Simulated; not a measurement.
## A run on AlCu that went wrong

Someone meant to compute AlCu with PBE, plane waves and PAW and wrote this input.

```yaml
crystal:
  lattice:
    - [6.0326693261, -2.0525, 0.0]
    - [6.0326693261, 2.0525, 0.0]
    - [-3.9605040429, 0.0, 5.6660371475]
  atoms:
    - { symbol: Al, position: [0.5, 0.5, 0.5] }
    - { symbol: Al, position: [0.155, 0.155, 0.853] }
    - { symbol: Al, position: [0.845, 0.845, 0.147] }
    - { symbol: Al, position: [0.382, 0.382, 0.777] }
    - { symbol: Al, position: [0.618, 0.618, 0.223] }
    - { symbol: Cu, position: [0.0, 0.0, 0.0] }
    - { symbol: Cu, position: [0.256, 0.256, 0.272] }
    - { symbol: Cu, position: [0.744, 0.744, 0.728] }
    - { symbol: Cu, position: [0.109, 0.109, 0.446] }
    - { symbol: Cu, position: [0.891, 0.891, 0.554] }
basis:
  ecutwfc: 420
kpoints:
  mp_grid: { grid: [10, 10, 10] }
hamiltonian:
  xc: pbe
scf:
  occupations: { method: gaussian, width: 0.1 }
  max_iter: 2
  convergence: { accept_max_iter: true }
  initial_density: { chi_scale: 0, normalization: atom }
output:
  forces: true
  stress: true
  eigenvalues: true
```

Command:

```bash
dft run input.yaml --threads 2 --pin off --max-ram 5120MiB --backend cpu --events-out ev --progress --plain --runs-dir out
```

Output, shortened (HF is the Harris–Foulkes energy, dr2 the density residual in eV):

```text
Warning: output.stress: scf.convergence.accept_max_iter lets an SCF close with its threshold on dr2 unmet. What such a close leaves in the stress no threshold then bounds, and a free energy that looks settled does not show it. To mend it, remove scf.convergence.accept_max_iter
Pseudopotential: Al, paw, valence charge 3, recommended cutoff 420 eV (normal)
Pseudopotential: Cu, paw, valence charge 19, recommended cutoff 420 eV (normal)
Crystal: 10 atoms, lattice volume = 140.314 Å³
Basis set: ecut = 420 eV, 2765 PW (Γ), exchange–correlation on 90×90×96 points (8 copies of the dense FFT grid, shifted against one another)
Bands: 66, of which v1, the nominal top of the filled ones, is band 55 counted from 1 (54 counted from 0)
Symmetry: 4 space group operations
Space group: C2/m (ITA 12), of the structure as read, at distance tolerance 5.2e-5 Å
k-points: 282 of 1000
Initial density: superposition of atomic densities
SCF iter   1: HF=-35825.170977 eV  Δρ=2.77e-1  dr2=7.60e1
SCF iter   2: F=-35812.142630 eV  HF=-35817.185883 eV  Δρ=7.46e-2  dr2=7.33e0
stopped at the declared iteration budget: scf.max_iter = 2 spent with dr2 = 7.3e0 eV against the standard gate 1.0e-7 eV (scf.convergence.accept_max_iter; the run is reported unconverged — every observable carries the unconverged density's error)
SCF 1 stopped at its iteration budget after 2 iterations (unconverged): F = -35812.142630 eV  dr2 = 7.33e0
SCF stopped at the declared iteration budget after 2 iterations (unconverged)
Free energy (F): -35812.142630 eV
E sigma→0 (E₀):  -35812.137652 eV
Entropy (-TS):   -0.009956 eV (-0.996 meV/atom)
Fermi energy:    12.247814 eV
--- Forces (eV/Å), atoms counted from 1 ---
  atom   1  Al     0.00000000     0.00000000     0.00000000
  atom   2  Al     0.18678301     0.00000000    -0.29275075
  atom   3  Al    -0.18678301    -0.00000000     0.29275075
  atom   4  Al     0.01924476     0.00000000    -0.50486283
  atom   5  Al    -0.01924476    -0.00000000     0.50486283
  atom   6  Cu    -0.00000000     0.00000000     0.00000000
  atom   7  Cu     0.33324187    -0.00000000     0.12473034
  atom   8  Cu    -0.33324187     0.00000000    -0.12473034
  atom   9  Cu    -0.13976417     0.00000000     0.08840910
  atom  10  Cu     0.13976417     0.00000000    -0.08840910
--- Stress (GPa, compression-positive) ---
       -1.440298      -0.000000       1.017715
       -0.000000      -1.968628       0.000000
        1.017875       0.000000       0.003793
  P = ⅓ Tr σ = -1.1350 GPa (-11.350 kbar)
```

Task: Name the fault and the cure.

Result: The fault is an unconverged density accepted at the iteration limit. The numbers come from a density that isn't self-consistent. The cure is a higher limit and no acceptance.

The change to the input (which also takes the starting density of the reference run):

```diff
 scf:
-  max_iter: 2
-  convergence: { accept_max_iter: true }
-  initial_density: { chi_scale: 0, normalization: atom }
```

With the mended input the run converges and gives no gap, a pressure of 0.67 GPa.

Time of the mended run: 44 s on 2 threads of Intel(R) Xeon(R) 6975P-C (Granite Rapids), on a shared host, peak memory 1.7 GiB.